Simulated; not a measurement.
KBrF₄ squeezed and stretched

A database entry relaxed whole under r2SCAN (I4/mcm):

```yaml
crystal:
  lattice:
    - [-3.08613, 3.08613, 5.52621]
    - [3.08613, -3.08613, 5.52621]
    - [3.08613, 3.08613, -5.52621]
  atoms:
    - { symbol: K, position: [0.25000, 0.25000, 0.00000] }
    - { symbol: K, position: [0.75000, 0.75000, 0.00000] }
    - { symbol: Br, position: [0.50000, 0.00000, 0.50000] }
    - { symbol: Br, position: [0.00000, 0.50000, 0.50000] }
    - { symbol: F, position: [0.77770, 0.27770, 0.81020] }
    - { symbol: F, position: [0.27770, 0.46750, 0.50000] }
    - { symbol: F, position: [0.46750, 0.96750, 0.18980] }
    - { symbol: F, position: [0.96750, 0.77770, 0.50000] }
    - { symbol: F, position: [0.72230, 0.53250, 0.50000] }
    - { symbol: F, position: [0.22230, 0.72230, 0.18980] }
    - { symbol: F, position: [0.03250, 0.22230, 0.50000] }
    - { symbol: F, position: [0.53250, 0.03250, 0.81020] }
```

The cell was scaled uniformly, its shape held, and the atoms relaxed at each volume with plane-wave PAW DFT (r2SCAN, 500 eV, 6×6×6 Γ-centred mesh, fermi-dirac occupations of width 0.020 eV; no spin, no spin-orbit coupling). One row is withheld.

```tsv
volume (Å³/atom)	energy over the lowest (meV/atom)	pressure (GPa)	gap over mesh and path (eV)
16.492	5.7	1.89	3.786
16.842	?	?	?
17.193	0.6	0.53	3.788
17.544	0.0	0.00	3.792
17.895	0.5	-0.45	3.795
18.246	1.9	-0.83	3.801
18.597	4.2	-1.15	3.808
```

Fit the pressures of the other rows to the third-order Birch-Murnaghan form.

With f = [(V₀/V)^(2/3) − 1]/2 and P = 3B₀f(1 + 2f)^(5/2)[1 + 3(B₀′ − 4)f/2], least squares gives V₀ = 17.54 Å³ an atom, B₀ = 24.5 GPa and B₀′ = 7.3; the rows miss the fit by less than 0.01 GPa. The slope of the energies differs from these pressures by less than 0.05 GPa.

How does the gap move with volume?

A parabola in ln(V/V₀) through the other rows has the slope dE_g/d ln V = +0.2 eV at V₀, so by B₀ the gap moves by -8 meV a GPa at this fixed shape: it hardly moves.

What does the withheld row hold?

The fit gives 1.16 GPa at 16.842 Å³; the run gave 1.16 GPa and 2.4 meV an atom. Its gap is 3.786 eV, against 3.786 eV from the parabola.

Caveats: the shape of the cell was held, so B₀ is an upper bound where the axes differ in stiffness; 0 K, fixed nuclei; the symmetry was kept, and this need not be the phase that is stable at 0 K; one mesh for all volumes; r2SCAN gaps lie as a rule under measured ones; the slope of the gap can be off by tens of per cent, more where shallow d levels or spin-orbit coupling act on the edges; no spin-orbit coupling, which narrows gaps of heavier elements; pressure is positive in compression.

Time and hardware: 8 timed runs behind this (inputs of 12 atoms) took 12 to 19 s of wall time each (median 18 s), on 4 threads of AMD EPYC 9R45 (Zen 5). Launch command: `dft run input.yaml --threads 4 --pin off --max-ram 10240MiB --backend cpu --events-out ev --progress --plain --runs-dir out`. The hosts were shared, so the times are rough. The program was a development build.
